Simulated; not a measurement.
**RbAlF₄, a database entry at a rescaled volume**

```yaml
crystal:
  lattice:
    - [3.65674, 0.00000, 0.00000]
    - [0.00000, 3.65674, 0.00000]
    - [0.00000, 0.00000, 6.30290]
  atoms:
    - { symbol: Rb, position: [0.50000, 0.50000, 0.50000] }
    - { symbol: Al, position: [0.00000, 0.00000, 0.00000] }
    - { symbol: F, position: [0.50000, 0.00000, 0.00000] }
    - { symbol: F, position: [0.00000, 0.50000, 0.00000] }
    - { symbol: F, position: [0.00000, 0.00000, 0.27700] }
    - { symbol: F, position: [0.00000, 0.00000, 0.72300] }
```

Single point with r2SCAN, no spin polarisation. Cutoff 500 eV, PAW datasets, 7×7×4 Γ-centred k mesh, fermi-dirac filling (width 0.1 eV).

Task: How is the charge shared?

Result: Bader charges in e: Rb +0.92, Al +2.65, F -0.89. In the mean Al gives up most and F takes most.

Task: Where is the largest force?

Result: The largest is on F5 (and as large on other atoms): 0.41 eV/Å, components (0.00, 0.00, 0.41). It makes 180° with the line to a nearest neighbour, Al2 at 1.75 Å, pointing away from it.

Task: Is there a gap, and of what kind?

Result: The gap is 8.04 eV, indirect (the least direct gap found is 8.50 eV).

Task: Which orbitals make up the band edges?

Result: Within 0.7 eV of the edges, the states project mainly on F p (99 %) below the gap and on Rb s (63 %) and F s (16 %) above it.

Origin: a database entry at a rescaled volume.

Timing: the run behind this (6 atoms in its input) took 50 s on one thread (processor not recorded). The program was a development build.
